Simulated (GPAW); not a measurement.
# GaN (P6_3mc) in GPAW: a series of runs

The runs below take GaN through band structure, equation of state, with LDA, vdW-DF, PBE.

Program: GPAW 26.7.0. These are calculated values, not measurements. Logs are shortened: lines on timing, memory, paths and dates and some standing lists are left out, and cuts for length are marked. The log counts tension as positive stress, the text compression.

**Experimental background.**

“Studying electronic properties in GaN without electrical contacts using γ-γ vs e−-γ Perturbed Angular Correlations”, 2019, pmc:6823545 quotes, for a bulk crystal of GaN: band gap 3.503 ± 0.005 eV (direct).

The results are compared with them further down.

## 1. The structure

It takes space group P6_3mc (No. 186, hexagonal). The conventional cell has a = 3.180 Å, b = 3.180 Å, c = 5.166 Å, α = 90.00°, β = 90.00°, γ = 120.00°. Ga (site symmetry 3m) is surrounded by 4 N at 1.94 to 1.95 Å. Around N (site symmetry 3m) lie 4 Ga at 1.94 to 1.95 Å.

## 2. Band structure, LDA

run.py

```python
from ase import Atoms
from ase.dft.bandgap import bandgap
from ase.io import write
from ase.units import GPa
from gpaw import GPAW, PW, setup_paths

setup_paths.insert(0, '.')

atoms = Atoms(['Ga', 'Ga', 'N', 'N'],
              cell=[[3.18, 0.0, 0.0],
                    [-1.59, 2.753960784, 0.0],
                    [0.0, 0.0, 5.166]],
              scaled_positions=[[0.6666666667, 0.3333333333, 0.5],
                                [0.3333333333, 0.6666666667, 0.0],
                                [0.6666666667, 0.3333333333, 0.875],
                                [0.3333333333, 0.6666666667, 0.375]],
              pbc=True)

calc = GPAW(mode=PW(800),
            xc='LDA',
            kpts={'size': (7, 7, 4), 'gamma': True},
            occupations={'name': 'fermi-dirac', 'width': 0.05},
            nbands=18,
            convergence={'density': 1e-05, 'energy': 1e-05},
            maxiter=150,
            txt='gpaw.txt')
atoms.calc = calc
energy = atoms.get_potential_energy()
forces = atoms.get_forces()
stress = atoms.get_stress()
calc.write('gs.gpw')
write('result.traj', atoms)
print(f'Energy: {energy:.6f} eV')
print('Forces (eV/A):')
print(forces.round(4))
print('Stress (GPa):', (stress / GPa).round(3))
print('Fermi level:', round(calc.get_fermi_level(), 4), 'eV')
print(f'Gap: {bandgap(calc)[0]:.4f} eV, direct: {bandgap(calc, direct=True)[0]:.4f} eV')

path = atoms.cell.bandpath('GMKGALHA,LM,KH', npoints=80, eps=1e-4)
bs_calc = calc.fixed_density(kpts=path, symmetry='off', nbands=29,
                             convergence={'bands': 'CBM+6.0', 'eigenstates': 1e-6}, txt='bands.txt')
bs = bs_calc.band_structure()
bs.write('bs.json')
print(f'Gap on the path: {bandgap(bs_calc)[0]:.4f} eV')
```

Potentials or basis: PAW data sets generated in the run's folder for this functional, pw.

Started as:

```sh
> gpaw-setup -f LDA Ga N
> OMP_NUM_THREADS=1 python run.py
```

gpaw.txt:

```text
__  _  _
 | _ |_)|_||  |
 |__||  | ||/\| - 26.7.0

Input parameters:
  mode=PW(ecut=800.0),
  convergence={'density': 1e-05, 'energy': 1e-05},
  kpts=MonkhorstPack(size=(7, 7, 4), gamma=True),
  maxiter=150,
  nbands=18,
  occupations=Occupations(name='fermi-dirac', width=0.05),
  xc=XC(name='LDA')

Diagonalizing LCAO Hamiltonian
Converting LCAO to pw mode

           N

           Ga
        N

        Ga

Atoms  # Å, Bohr magnetons
|   | symbol |         x |        y |        z |    initial magnetic moments |
|---|--------|-----------|----------|----------|-----------------------------|
| 0 |     Ga |  1.590000 | 0.917987 | 2.583000 | ( 0.0000,  0.0000,  0.0000) |
| 1 |     Ga | -0.000000 | 1.835974 | 0.000000 | ( 0.0000,  0.0000,  0.0000) |
| 2 |      N |  1.590000 | 0.917987 | 4.520250 | ( 0.0000,  0.0000,  0.0000) |
| 3 |      N | -0.000000 | 1.835974 | 1.937250 | ( 0.0000,  0.0000,  0.0000) |

Unit cell  # Å
| periodic |         x |        y |        z |  lengths |     angles |
|----------|-----------|----------|----------|----------|------------|
|      yes |  3.180000 | 0.000000 | 0.000000 | 3.180000 |  90.000000 |
|      yes | -1.590000 | 2.753961 | 0.000000 | 3.180000 |  90.000000 |
|      yes |  0.000000 | 0.000000 | 5.166000 | 5.166000 | 120.000000 |

Number of symmetries: 6
Symmetry operations  # r_c * U_cc + t_c -> r_c
|   | kind |            matrix            |
|---|------|------------------------------|
| 0 |  σ   |  1, 1, 0,  0,-1, 0,  0, 0, 1 |
| 1 |  E   |  1, 0, 0,  0, 1, 0,  0, 0, 1 |
| 2 |  C3  |  0, 1, 0, -1,-1, 0,  0, 0, 1 |
| 3 |  σ   |  0,-1, 0, -1, 0, 0,  0, 0, 1 |
| 4 |  σ   | -1, 0, 0,  1, 1, 0,  0, 0, 1 |
| 5 |  C3  | -1,-1, 0,  1, 0, 0,  0, 0, 1 |

BZ-sampling:
  Number of BZ points: 196
  Number of IBZ points: 28

  Monkhorst-Pack size: [7, 7, 4]
  Monkhorst-Pack shift: [0.0, 0.0, 0.125]

K-points  # in reciprocal-cell coordinates
|     |                                coordinates |     weight |
|-----|--------------------------------------------|------------|
|   0 | (  0.00000000,   0.00000000,   0.00000000) | 0.00510204 |
|   1 | (  0.00000000,   0.00000000,   0.25000000) | 0.01020408 |
|   2 | (  0.00000000,   0.00000000,   0.50000000) | 0.00510204 |
|   3 | (  0.14285714,   0.00000000,  -0.25000000) | 0.03061224 |
|   4 | (  0.14285714,   0.00000000,   0.00000000) | 0.03061224 |
|   5 | (  0.14285714,   0.00000000,   0.25000000) | 0.03061224 |
|   6 | (  0.14285714,   0.00000000,   0.50000000) | 0.03061224 |
|   7 | (  0.28571429,  -0.14285714,   0.00000000) | 0.03061224 |
|   8 | (  0.28571429,  -0.14285714,   0.25000000) | 0.06122449 |
|   9 | (  0.28571429,  -0.14285714,   0.50000000) | 0.03061224 |
| ... |                                            |            |
|  27 | (  0.42857143,   0.42857143,   0.50000000) | 0.03061224 |

Plane wave coefficients: 2352
Cutoff: 800.0 eV

Spin-components: 1 (collinear spins)
Bands:           18
Projectors:      20
Spin-degeneracy: 2
Datatype:        complex128

Parallelization:
  kpt:    1
  domain: 1
  band:   1

Density:
  Valence electrons: 16.0
  Components: 1
  Grid points: [21 21 35]
  Charge: 0.0  # |e|

Potential:
  Grid points: [21 21 35]

species:
  Ga:
    name:    Gallium
    Z:       31.0
    valence: 3
    core:    28
    charge:  0.0  # [|e|]
    compensation charges:
      type: gauss
      rc: 0.37  # [Å]
      lmax: 2
    cutoffs:
      filter: 2.06  # [Å]
      core: 4.17  # [Å]
    projectors
    | kind |    occ | energy [eV] | rcut [Å] |
    |------|--------|-------------|----------|
    |   4s |  2.000 |      -9.167 |    1.164 |
    |   4p |  1.000 |      -2.734 |    1.164 |
    |    s |        |      18.045 |    1.164 |
    |    p |        |      24.478 |    1.164 |
    |    d |        |       0.000 |    1.164 |

    Using partial waves for Ga as LCAO basis

  N:
    name:    Nitrogen
    Z:       7.0
    valence: 5
    core:    2
    charge:  0.0  # [|e|]
    compensation charges:
      type: gauss
      rc: 0.18  # [Å]
      lmax: 2
    cutoffs:
      filter: 1.11  # [Å]
      core: 0.96  # [Å]
    projectors
    | kind |    occ | energy [eV] | rcut [Å] |
    |------|--------|-------------|----------|
    |   2s |  2.000 |     -18.420 |    0.603 |
    |   2p |  3.000 |      -7.237 |    0.529 |
    |    s |        |       8.791 |    0.603 |
    |    p |        |      19.974 |    0.529 |
    |    d |        |       0.000 |    0.577 |

    Using partial waves for N as LCAO basis

Reference energy: -108557.861080  # eV

eigensolver:
  PPCG
  Converge bands: occupied
  niter=2

density mixing:
  MSR1-Mixer
  Pratt-step length: 0.05
  Maximum mixing coefficient: 0.75
  Old densities: 10
  SVD Regularization: 0.005
  Good broyden scale: 1.0
  Trust region scale: 1.0
  Backstep threshold: 4.0
  History deletion threshold: 6.0
  Fourier metric: weight=20.0, sigma=0.015

occupation numbers:
  Fermi-Dirac:
    width: 0.0500  # eV

poisson solver:
  ecut: 6400.0  # eV

xc functional:
  name: None

convergence criteria:
- Maximum integral of absolute [dens]ity change: 1e-05 electrons / valence electron
- Maximum [total energy] change in last 3 cyles: 1e-05 eV / valence electron
- Maximum integral of absolute [eigenst]ate change: 4e-08 eV^2 / valence electron
maximum number of iterations: 150

SCF iterations
|iter     | |      energy | eigst |  dens |
|---------|-|-------------|-------|-------|
|iter:   1| |  -31.392875 | -0.16 |       |
|iter:   2| |  -30.433225 | -1.86 | -0.57 |
|iter:   3| |  -27.813860 | -0.57 | -0.63 |
|iter:   4| |  -27.786705 | -2.89 | -1.30 |
|iter:   5| |  -27.777511 | -3.40 | -1.58 |
|iter:   6| |  -27.777487 | -5.57 | -2.85 |
|iter:   7| |  -27.777490c| -6.36 | -3.24 |
|iter:   8| |  -27.777490c| -7.79c| -4.24 |
|iter:   9| |  -27.777490c| -8.23c| -4.98 |
|iter:  10| |  -27.777490c| -8.70c| -5.22c|

Converged in 10 steps
Energy contributions relative to reference atoms: (reference = -108557.861080)

Energy contributions:
  Kinetic:          70.435763
  Coulomb:         -62.203281
  Zero:              0.301651
  External:          0.000000
  Xc:              -36.311623
  Entropy:          -0.000000
  Spinorbit:         0.000000
  ----------------------------
  Free energy:     -27.777490
  Extrapolated:    -27.777490

dipole moment: (-0.000023, -0.000041, -11.645339)  # |e|*Ang

Fermi level: 7.192
Eigenvalues  # (at kpt = [0.000, 0.000, 0.000])
| band index |      eig [eV] | occ [0-2] |
|------------|---------------|-----------|
|          0 |        -9.682 |     2.000 |
|          1 |        -7.211 |     2.000 |
|          2 |        -0.986 |     2.000 |
|          3 |         5.122 |     2.000 |
|          4 |         5.122 |     2.000 |
|          5 |         6.127 |     2.000 |
[... 8 lines left out ...]
|         14 |        17.884 |     0.000 |
|         15 |        17.884 |     0.000 |
|        ... |               |           |
|         17 |        21.434 |     0.000 |

Gap: 2.118 eV
Transition (v -> c):
  (s=0, k=0, n=7, [0.00, 0.00, 0.00]) -> (s=0, k=0, n=8, [0.00, 0.00, 0.00])
No difference between direct/indirect transitions

Forces  # eV/Ang
|        x |        y |        z |
|----------|----------|----------|
| -0.00000 | -0.00000 | -0.16916 |  # Ga   0
|  0.00000 | -0.00000 | -0.16914 |  # Ga   1
|  0.00000 |  0.00000 |  0.16905 |  # N    2
|  0.00000 |  0.00000 |  0.16922 |  # N    3

Stress tensor  # eV/Ang^3
|         x |         y |         z |
|-----------|-----------|-----------|
| -0.016043 | -0.000000 |  0.000000 |
|  0.000000 | -0.016043 | -0.000000 |
|  0.000000 | -0.000000 | -0.029826 |

# Writing to gs.gpw (mode='')
```

It took 51 s on 1 thread of Arm Neoverse V2, shared host; peak memory 0.33 GiB.

Results:

| Item | Value |
| --- | --- |
| Free energy | -27.7775 eV |
| Pressure | 3.3 GPa |
| Largest force | 0.169 eV/Å |
| Band gap on the k mesh | 2.12 eV, direct |
| Band gap along the path | 2.12 eV, direct |

Forces in eV/Å, atoms in the order of the input:
```
Ga   0.000  0.000 -0.169
Ga   0.000  0.000 -0.169
N    0.000  0.000  0.169
N    0.000  0.000  0.169
```

Stress tensor (GPa, compression positive):
```
2.57 0.00 0.00
0.00 2.57 0.00
0.00 0.00 4.78
```

Levels at the corners of the path, in eV from the valence-band top:
| point | band 5 | band 6 | band 7 | band 8 | band 9 | band 10 | band 11 | band 12 |
| --- | --- | --- | --- | --- | --- | --- | --- | --- |
| Γ | -1.07 | -0.06 | 0.00 | 0.00 | 2.12 | 4.32 | 9.23 | 9.83 |
| M | -4.30 | -2.76 | -2.32 | -0.99 | 5.00 | 5.65 | 6.05 | 8.67 |
| K | -5.37 | -3.09 | -3.09 | -2.78 | 5.04 | 7.90 | 7.90 | 8.38 |
| Γ | -1.07 | -0.06 | 0.00 | 0.00 | 2.12 | 4.32 | 9.23 | 9.83 |
| A | -0.55 | -0.55 | -0.55 | -0.55 | 4.37 | 4.37 | 8.50 | 8.50 |
| L | -1.96 | -1.96 | -1.94 | -1.94 | 4.40 | 4.40 | 7.80 | 7.80 |
| H | -4.30 | -4.30 | -1.49 | -1.49 | 6.49 | 6.49 | 7.29 | 7.29 |
| A | -0.55 | -0.55 | -0.55 | -0.55 | 4.37 | 4.37 | 8.50 | 8.50 |
| L | -1.96 | -1.96 | -1.94 | -1.94 | 4.40 | 4.40 | 7.80 | 7.80 |
| M | -4.30 | -2.76 | -2.32 | -0.99 | 5.00 | 5.65 | 6.05 | 8.67 |
| K | -5.37 | -3.09 | -3.09 | -2.78 | 5.04 | 7.90 | 7.90 | 8.38 |
| H | -4.30 | -4.30 | -1.49 | -1.49 | 6.49 | 6.49 | 7.29 | 7.29 |

Caveat: the data sets keep Ga 3d, Li 1s and Be 1s frozen, and some such compounds lay over 1.5 % in volume off other programs.

## 3. Equation of state, vdW-DF

run.py

```python
from ase import Atoms
from ase.eos import EquationOfState
from ase.io import Trajectory
from ase.units import GPa
from gpaw import GPAW, PW

atoms = Atoms(['Ga', 'Ga', 'N', 'N'],
              cell=[[3.18, 0.0, 0.0],
                    [-1.59, 2.753960784, 0.0],
                    [0.0, 0.0, 5.166]],
              scaled_positions=[[0.6666666667, 0.3333333333, 0.5],
                                [0.3333333333, 0.6666666667, 0.0],
                                [0.6666666667, 0.3333333333, 0.875],
                                [0.3333333333, 0.6666666667, 0.375]],
              pbc=True)

traj = Trajectory('eos.traj', 'w')
volumes, energies = [], []
for x in [0.94, 0.96, 0.98, 1.0, 1.02, 1.04, 1.06]:
    a = atoms.copy()
    a.set_cell(atoms.cell * x**(1 / 3), scale_atoms=True)
    calc = GPAW(mode=PW(800),
                xc={'name': 'vdW-DF', 'backend': 'libvdwxc'},
                kpts={'size': (7, 7, 4), 'gamma': True},
                occupations={'name': 'fermi-dirac', 'width': 0.05},
                nbands=18,
                convergence={'density': 1e-05, 'energy': 1e-05},
                maxiter=150,
                txt=f'eos-{x:.2f}.txt')
    a.calc = calc
    energies.append(a.get_potential_energy(force_consistent=True))
    volumes.append(a.get_volume())
    calc.write(f'eos-{x:.2f}.gpw')
    traj.write(a)
    print(f'{x:.2f} {volumes[-1]:10.4f} A^3 {energies[-1]:14.6f} eV', flush=True)

v0, e0, B = EquationOfState(volumes, energies, eos='birchmurnaghan').fit()
print(f'V0 = {v0:.4f} A^3, E0 = {e0:.6f} eV, B0 = {B / GPa:.2f} GPa')
```

Potentials or basis: GPAW PAW data sets (gpaw-data 1.2.1), pw.

Started as:

```sh
> OMP_NUM_THREADS=1 python run.py
```

Wall time 2.4 min (1 thread of Arm Neoverse V2, shared host); peak memory 0.36 GiB.

The run converged. Its results:

* Equilibrium volume: 12.57 Å³/atom (rough: see the caveat)
* Bulk modulus at fixed shape and positions: 161 GPa (rough)

Energy against volume, from the lowest point:
| volume (Å³/atom) | energy (meV/atom) |
| --- | --- |
| 10.632 | 193.26 |
| 10.858 | 140.93 |
| 11.084 | 97.83 |
| 11.310 | 63.02 |
| 11.537 | 35.66 |
| 11.763 | 14.64 |
| 11.989 | 0.00 |

Caveat: the data sets keep Ga 3d, Li 1s and Be 1s frozen, and some such compounds lay over 1.5 % in volume off other programs; the minimum lies near or beyond the end of the volumes run; the cell was scaled at fixed shape and fractional positions, which overstates the stiffness of a crystal with free parameters, most of all of layers and chains; the PAW data sets were made with another functional, which shifts forces and pressure a little.

## 4. Band structure, PBE

run.py

```python
from ase.dft.bandgap import bandgap
from ase.io import read, write
from gpaw import GPAW

atoms = read('GaN.xyz')

calc = GPAW(mode='lcao',
            h=0.2,
            basis='szp(dzp)',
            xc='PBE',
            kpts={'size': (7, 7, 4), 'gamma': True},
            occupations={'name': 'fermi-dirac', 'width': 0.05},
            convergence={'density': 1e-05, 'energy': 1e-05},
            maxiter=150,
            txt='gpaw.txt')
atoms.calc = calc
energy = atoms.get_potential_energy()
forces = atoms.get_forces()
calc.write('gs.gpw')
write('result.traj', atoms)
print(f'Energy: {energy:.6f} eV')
print('Forces (eV/A):')
print(forces.round(4))
print('Fermi level:', round(calc.get_fermi_level(), 4), 'eV')
print(f'Gap: {bandgap(calc)[0]:.4f} eV, direct: {bandgap(calc, direct=True)[0]:.4f} eV')

path = atoms.cell.bandpath('GMKGALHA,LM,KH', npoints=60, eps=1e-4)
bs_calc = calc.fixed_density(kpts=path, symmetry='off', txt='bands.txt')
bs = bs_calc.band_structure()
bs.write('bs.json')
print(f'Gap on the path: {bandgap(bs_calc)[0]:.4f} eV')
```

GaN.xyz

```xyz
4
Lattice="3.1800000000 0.0000000000 0.0000000000 -1.5900000000 2.7539607840 0.0000000000 0.0000000000 0.0000000000 5.1660000000" Properties=species:S:1:pos:R:3 pbc="T T T"
Ga     1.5900000002      0.9179869279      2.5830000000
Ga    -0.0000000002      1.8359738561      0.0000000000
N      1.5900000002      0.9179869279      4.5202500000
N     -0.0000000002      1.8359738561      1.9372500000
```

Potentials or basis: GPAW PAW data sets (gpaw-data 1.2.1), lcao:szp(dzp).

Started as:

```sh
> OMP_NUM_THREADS=1 python run.py
```

It took 66 s on 1 thread of Arm Neoverse V2, shared host; peak memory 0.18 GiB.

The run converged, but some of its settings lie outside the range that counts as converged, so its numbers aren't taken as properties of the crystal.

Results:

| Quantity | Value |
| --- | --- |
| Free energy | -21.0502 eV |
| Largest force | 0.167 eV/Å |
| Band gap on the k mesh | 2.28 eV, direct |
| Band gap along the path | 2.28 eV, direct |

Caveat: the real-space grid adds noise to forces; the basis of atomic orbitals isn't converged, which shifts pressures, moduli and gaps.

## 5. Comparison with measurements

Step 2. Measured gap of GaN: 3.503 eV (direct; quoted in “Studying electronic properties in GaN without electrical contacts using γ-γ vs e−-γ Perturbed Angular Correlations”, 2019, pmc:6823545). This calculation gives 2.12 eV (-1.39 eV). Spin-orbit coupling on Ga is left out. The value is that of LDA, without temperature or zero-point motion. Semilocal functionals fall short of measured gaps as a rule.
